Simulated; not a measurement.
A plane-wave DFT run (scalar-relativistic PAW potentials unless the input names others): input and command.

```yaml
crystal:
  lattice:
    - [0.0, 4.8153639803, 4.8153639803]
    - [4.8153639803, 0.0, 4.8153639803]
    - [4.8153639803, 4.8153639803, 0.0]
  atoms:
    - { symbol: Cs, position: [0.25, 0.25, 0.25] }
    - { symbol: Cs, position: [0.75, 0.75, 0.75] }
    - { symbol: Cs, position: [0.5, 0.5, 0.5] }
    - { symbol: Fe, position: [0.0, 0.0, 0.0], spin: 4.3 }
    - { symbol: F, position: [0.7951585232, 0.2048414768, 0.2048414768], spin: 0.12 }
    - { symbol: F, position: [0.2048414768, 0.7951585232, 0.7951585232], spin: 0.12 }
    - { symbol: F, position: [0.2048414768, 0.7951585232, 0.2048414768], spin: 0.12 }
    - { symbol: F, position: [0.7951585232, 0.2048414768, 0.7951585232], spin: 0.12 }
    - { symbol: F, position: [0.2048414768, 0.2048414768, 0.7951585232], spin: 0.12 }
    - { symbol: F, position: [0.7951585232, 0.7951585232, 0.2048414768], spin: 0.12 }
basis:
  ecutwfc: 30
kpoints:
  mp_grid: { grid: [6, 6, 6] }
hamiltonian:
  xc: pbe
scf:
  occupations: { method: gaussian, width: 0.02 }
  max_iter: 100
output:
  forces: true
  eigenvalues: true
  stress: true
magnetization:
  spin_polarized: true
```

```bash
dft run input.yaml --threads 1 --pin off --max-ram 2560MiB --backend cpu --events-out ev --progress --plain --runs-dir out
```

Abridged log:
```
Warning: where an SCF of this run starts from atoms to list the orders of its open shells, Fe (site 3, from 0) starts with 4.00 μB on its 3d shell, in the place of the 4.30 μB that the deck gives it: its open shells can hold no more by Hund's first rule. To start from spheres of the given moment, type scf.initial_density.shell_occupations: []
Pseudopotentials: kind: paw
Pseudopotential: Cs, paw, valence charge 9, recommended cutoff 420 eV (normal)
Pseudopotential: Fe, paw, valence charge 16, recommended cutoff 420 eV (normal)
Pseudopotential: F, paw, valence charge 7, recommended cutoff 420 eV (normal)
Functional definition: PBE
Crystal: 10 atoms, lattice volume = 223.315 Å³
Basis set: ecut = 30 eV, 65 PW (Γ), exchange–correlation on 30×30×30 points (8 copies of the dense FFT grid, shifted against one another)
Bands: 56, of which v1, the nominal top of the filled ones, is band 43 counted from 1 (42 counted from 0)
Symmetry: 48 space group operations
Space group: Fm-3m (ITA 225), of the structure as read, at distance tolerance 6.1e-5 Å
Magnetic group: BNS 225.116 (UNI 1618), of the structure as read, at distance tolerance 6.1e-5 Å
k-points: 16 of 216
Initial density: superposition of atomic densities (chi_scale 0.1, normalization cell, long waves kept (reshape's long-wave potential 0.03 eV rms))
Starting moments: Σ|m| = 5.02 μB on 7 of 10 sites
Initial wavefunctions: pseudopotential atomic-orbital guess
Functional: x = pbe(κ = 0.804, μ = 0.21951497), c = pbe(β = 0.06672455)
SCF iter   1: F=—  HF=-24476.619797 eV  |F-HF|=—  |Δ(HF+E_count)|=         —  Δρ=5.95e-1 (↑5.95e-1 ↓4.70e-1) dr2=3.14e3  dr2_m=1.78e1  M=0.110 μB ∫|m|=0.153 μB  β_m=0.30  ethr=3.10e-3  ⟨swp⟩=1.0  Hψ=2620  notcnv=0
Mixer restart at iter 1: flushing history
spin=Collinear: Resta preconditioning applied to the charge; magnetization (m = ρ↑ − ρ↓) channel mixes plain (no charge-response kernel on spin).
SCF iter   2: F=—  HF=-23960.824257 eV  |F-HF|=—  |Δ(HF+E_count)|=    5.16e2  Δρ=4.56e-1 (↑4.56e-1 ↓3.67e-1) dr2=1.90e3  dr2_m=8.77e0  M=0.021 μB ∫|m|=0.484 μB  β_m=0.65  ethr=3.10e-3  ⟨swp⟩=2.8  Hψ=3881  notcnv=0  defer=203
SCF iter   3: F=—  HF=-22735.663037 eV  |F-HF|=—  |Δ(HF+E_count)|=    1.23e3  Δρ=5.01e-2 (↑4.29e-2 ↓5.01e-2) dr2=1.00e2  dr2_m=1.93e-1  M=0.239 μB ∫|m|=0.358 μB  β_m=0.67  ethr=3.10e-3  ⟨swp⟩=4.8  Hψ=6666  notcnv=0  defer=175
SCF iter   4: F=—  HF=-22680.146595 eV  |F-HF|=—  |Δ(HF+E_count)|=    5.55e1  Δρ=2.45e-2 (↑2.34e-2 ↓2.45e-2) dr2=1.50e1  dr2_m=1.08e-1  M=0.215 μB ∫|m|=0.242 μB  β_m=0.84  ethr=3.10e-3  ⟨swp⟩=4.9  Hψ=4549  notcnv=0  defer=174
SCF iter   5: F=—  HF=-22672.944227 eV  |F-HF|=—  |Δ(HF+E_count)|=    7.20e0  Δρ=8.91e-3 (↑8.91e-3 ↓8.53e-3) dr2=3.20e0  dr2_m=1.10e-3  M=-0.034 μB ∫|m|=0.091 μB  β_m=0.69  ethr=3.10e-3  ⟨swp⟩=4.8  Hψ=4267  notcnv=0  defer=170
SCF iter   6: F=—  HF=-22671.508081 eV  |F-HF|=—  |Δ(HF+E_count)|=    1.44e0  Δρ=1.77e-3 (↑1.77e-3 ↓1.76e-3) dr2=1.07e-1  dr2_m=4.71e-4  M=-0.074 μB ∫|m|=0.128 μB  β_m=0.84  ethr=3.10e-3  ⟨swp⟩=3.3  Hψ=2755  notcnv=0  defer=170
SCF iter   7: F=—  HF=-22671.442180 eV  |F-HF|=—  |Δ(HF+E_count)|=   6.59e-2  Δρ=3.89e-4 (↑3.22e-4 ↓3.89e-4) dr2=4.37e-3  dr2_m=3.78e-5  M=-0.111 μB ∫|m|=0.139 μB  β_m=0.81  ethr=1.26e-4  ⟨swp⟩=5.6  Hψ=3284  notcnv=0  defer=173
SCF iter   8: F=—  HF=-22671.440709 eV  |F-HF|=—  |Δ(HF+E_count)|=   1.47e-3  Δρ=8.72e-5 (↑8.72e-5 ↓7.67e-5) dr2=7.74e-5  dr2_m=4.35e-6  M=-0.113 μB ∫|m|=0.141 μB  β_m=0.91  ethr=5.14e-6  ⟨swp⟩=2.0  Hψ=2279  notcnv=0  defer=171
   ...
SCF iter  10: F=—  HF=-22648.739163 eV  |F-HF|=—  |Δ(HF+E_count)|=   1.31e-5  Δρ=8.54e-4 (↑8.54e-4 ↓6.82e-4) dr2=4.69e-3  dr2_m=1.66e-4  M=-0.056 μB ∫|m|=0.057 μB  β_m=0.76  ethr=9.11e-8  ⟨swp⟩=1.2  Hψ=2019  notcnv=0  defer=167
SCF iter  11: F=—  HF=-22648.738854 eV  |F-HF|=—  |Δ(HF+E_count)|=   3.09e-4  Δρ=5.61e-4 (↑5.61e-4 ↓4.44e-4) dr2=1.95e-3  dr2_m=7.74e-5  M=-0.047 μB ∫|m|=0.047 μB  β_m=0.88  ethr=9.11e-8  ⟨swp⟩=2.4  Hψ=2737  notcnv=0  defer=167
SCF iter  12: F=—  HF=-22648.738724 eV  |F-HF|=—  |Δ(HF+E_count)|=   1.30e-4  Δρ=2.87e-5 (↑2.83e-5 ↓2.87e-5) dr2=4.32e-7  dr2_m=1.58e-6  M=-0.019 μB ∫|m|=0.019 μB  β_m=0.94  ethr=9.11e-8  ⟨swp⟩=2.7  Hψ=2993  notcnv=0  defer=167
SCF iter  13: F=—  HF=-22648.738727 eV  |F-HF|=—  |Δ(HF+E_count)|=   2.47e-6  Δρ=5.09e-5 (↑5.09e-5 ↓4.13e-5) dr2=1.18e-5  dr2_m=1.76e-6  M=-0.014 μB ∫|m|=0.014 μB  β_m=0.94  ethr=5.08e-10  ⟨swp⟩=3.1  Hψ=3136  notcnv=0  defer=167
SCF iter  14: F=—  HF=-22648.738734 eV  |F-HF|=—  |Δ(HF+E_count)|=   7.23e-6  Δρ=1.76e-5 (↑1.76e-5 ↓1.40e-5) dr2=1.94e-6  dr2_m=6.42e-8  M=-0.001 μB ∫|m|=0.001 μB  β_m=0.90  ethr=5.08e-10  ⟨swp⟩=3.2  Hψ=3195  notcnv=0  defer=166
SCF iter  15: F=—  HF=-22648.738734 eV  |F-HF|=—  |Δ(HF+E_count)|=   1.54e-7  Δρ=7.67e-6 (↑7.67e-6 ↓6.07e-6) dr2=3.74e-7  dr2_m=1.33e-8  M=0.001 μB ∫|m|=0.001 μB  β_m=0.95  ethr=5.08e-10  ⟨swp⟩=2.5  Hψ=2788  notcnv=0  defer=166
SCF iter  16: F=—  HF=-22648.738734 eV  |F-HF|=—  |Δ(HF+E_count)|=   3.13e-8  Δρ=9.19e-7 (↑9.19e-7 ↓7.37e-7) dr2=5.35e-9  dr2_m=2.75e-10  M=0.000 μB ∫|m|=0.000 μB  β_m=0.94  ethr=4.40e-10  ⟨swp⟩=1.5  Hψ=1848  notcnv=0  defer=166
SCF iter  17: F=-22648.738734 eV  HF=-22648.738734 eV  |F-HF|=5.82e-11  |Δ(HF+E_count)|=  7.28e-12  Δρ=1.57e-7 (↑1.57e-7 ↓1.46e-7) dr2=1.91e-10  dr2_m=1.76e-11  M=0.000 μB ∫|m|=0.000 μB  ethr=6.29e-12  ⟨swp⟩=11.7  Hψ=7017  notcnv=0
SCF 1 converged in 17 iterations: F = -22648.738734 eV  dr2 = 1.91e-10
the search or the solves at the SCF's close seem to have found levels that the self-consistency loop had missed (the run counts 2). By its estimate they hold under 1e-12 electrons; where the run keeps them, the occupations were computed again with them
WARN: the starting moments were not kept: the SCF closed with an absolute magnetisation of 3.8e-5 μB, where they sum to 5.02 μB in size (7 sites). That is at most 0.1 of that sum. Measured as dr2_m measures the in/out step, that magnetisation stands 2.1e-11 eV from none, at or under the dr2_threshold of 1.0e-7 eV: it is no larger than a step whose dr2_m would equal this threshold. The system may hold no moment; this SCF shows only that its start led to no more than that. To try another start: raise the starting moments (crystal.atoms[].spin, magnetization.per_species, magnetization.initial_mag ...
SCF converged after 17 iterations
Magnetization: 0.0000 μB (42.5000 up, 42.5000 down)
Absolute magnetization: 0.0000 μB (∫|ρ↑−ρ↓|, with the PAW one-centre terms)
Spin contamination: 0.0000 ħ² per cell (⟨S²⟩ above its minimum at these occupations)
Per-site moments (μB) at R_I (Å): [(1.15787617e-6, 1.41596363), (1.15787617e-6, 1.41596363), (1.68750166e-6, 1.17256896), (8.77245362e-8, 0.81376867), (1.77501306e-7, 0.81376867), (1.77501306e-7, 0.81376867), (1.77501306e-7, 0.81376867), (1.77501306e-7, 0.81376867), (1.77501306e-7, 0.81376867), (1.77501306e-7, 0.81376867)]
Free energy (F): -22648.738734 eV
Harris-Foulkes:  -22648.738734 eV  (|F-HF|=5.82e-11)
Internal energy: -22648.737130 eV  (E = F + TS)
E sigma→0 (E₀):  -22648.737932 eV
Entropy (-TS):   -0.001603 eV (-0.160 meV/atom)
Fermi energy:    21.167721 eV
--- Forces (eV/Å), atoms counted from 1 ---
  atom   1  Cs     0.00000000     0.00000000     0.00000000
  atom   2  Cs     0.00000000     0.00000000     0.00000000
  atom   3  Cs     0.00000000     0.00000000     0.00000000
  atom   4  Fe     0.00000000     0.00000000     0.00000000
  atom   5  F    229.54123770     0.00000000     0.00000000
  atom   6  F   -229.54123770     0.00000000     0.00000000
  atom   7  F      0.00000000   229.54123770     0.00000000
  atom   8  F      0.00000000  -229.54123770     0.00000000
  atom   9  F      0.00000000     0.00000000   229.54123770
  atom  10  F      0.00000000     0.00000000  -229.54123770
--- Stress (GPa, compression-positive) ---
     -796.022221       0.000000       0.000000
        0.000000    -796.022221       0.000000
        0.000000       0.000000    -796.022221
  P = ⅓ Tr σ = -796.0222 GPa (-7960.222 kbar)
```

Problem. What is wrong with this input?

Solution. The fault is a cutoff far too low (basis.ecutwfc: 420 → 30, the first being the value of the sound run). Setting it back cures it. The log, from which this was withheld above, says: «Warning: basis.ecutwfc = 30 eV is below the records' recommended 420 eV, and the density's cutoff is lower with it unless basis.ecutrho_ratio is high enough to keep the records' density cutoff: compare with a run at a higher cutoff» The run converged all the same, with an energy at zero smearing 370.3 eV/atom above the reference's, pressure -796.02 GPa, largest force 229.541 eV/Å, no gap on the mesh, so convergence alone doesn't show that an input is right. A reference run on usual settings, whose relaxation ended at this geometry, converged, and the end of its own relaxation has pressure 0.00 GPa, largest force 0.000 eV/Å, gap on the mesh 1.60 eV.

The run took 4.5 s on 1 thread of Arm Neoverse V1, on a shared host, peak memory 0.29 GiB.